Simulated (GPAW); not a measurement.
The system is GeSe.

```
Se Ge
1.0
    10.79000    0.00000    0.00000
     0.00000    3.82000    0.00000
     0.00000    0.00000    4.38000
Se Ge
4 4
Direct
  0.14800 0.25000 0.50300
  0.64800 0.25000 0.99700
  0.35200 0.75000 0.00300
  0.85200 0.75000 0.49700
  0.87900 0.25000 0.10600
  0.37900 0.25000 0.39400
  0.62100 0.75000 0.60600
  0.12100 0.75000 0.89400
```

```yaml
Program: GPAW 26.7.0
Task: relaxation of cell and atoms
Functional: revPBE
Dispersion: D3
Potentials_or_basis: the program's PAW data sets (release 1.2.1) made for this functional
Cutoff: 600 eV
Basis: pw
k_mesh: 2 × 4 × 4
Occupations: fermi-dirac, width 0.05 eV
Spin: no spin polarisation
```

At the start: pressure 5.7 GPa; volume 22.57 Å³/atom.

How do energy, volume and symmetry change on relaxing?

Over 10 steps the energy falls by 34.9 meV/atom and the volume is 24.64 Å³/atom (+9.2 %); space group Pnma (No. 62, to 0.05 Å).

The path:
| step | energy change (eV) | largest force (eV/Å) | pressure (GPa) | volume (Å³) |
| --- | --- | --- | --- | --- |
| 1 | 0.0000 | 0.2548 | 5.66 | 180.53 |
| 2 | -0.0322 | 0.2106 | 5.34 | 181.31 |
| 3 | -0.2171 | 0.3170 | 0.05 | 192.27 |
| 4 | -0.2273 | 0.2565 | 0.50 | 191.45 |
| 5 | -0.2472 | 0.1189 | 1.09 | 191.02 |
| 6 | -0.2635 | 0.0339 | 1.10 | 192.20 |
| 7 | -0.2756 | 0.0545 | 0.63 | 194.63 |
| 8 | -0.2791 | 0.0581 | 0.21 | 196.29 |
| 9 | -0.2796 | 0.0554 | 0.07 | 196.76 |
| 10 | -0.2793 | 0.0487 | -0.04 | 197.11 |

Final structure:
```yaml
crystal:
  lattice:
    - [11.12085, 0.00000, 0.00000]
    - [0.00000, 3.95199, 0.00000]
    - [0.00000, 0.00000, 4.48497]
  atoms:
    - { symbol: Se, position: [0.14849, 0.25000, 0.51355] }
    - { symbol: Se, position: [0.64849, 0.25000, 0.98645] }
    - { symbol: Se, position: [0.35151, 0.75000, 0.01355] }
    - { symbol: Se, position: [0.85151, 0.75000, 0.48645] }
    - { symbol: Ge, position: [0.87607, 0.25000, 0.11419] }
    - { symbol: Ge, position: [0.37607, 0.25000, 0.38581] }
    - { symbol: Ge, position: [0.62393, 0.75000, 0.61419] }
    - { symbol: Ge, position: [0.12393, 0.75000, 0.88581] }
```

Caveat: the k mesh is coarse; the real-space grid changes only in steps as the cell moves.

The revPBE+D3 cell relaxation behind this (8 atoms in its input) needed 17 min of wall time on one thread of Intel Xeon Platinum 8259CL (Skylake/Cascade Lake). The host was shared with other jobs.
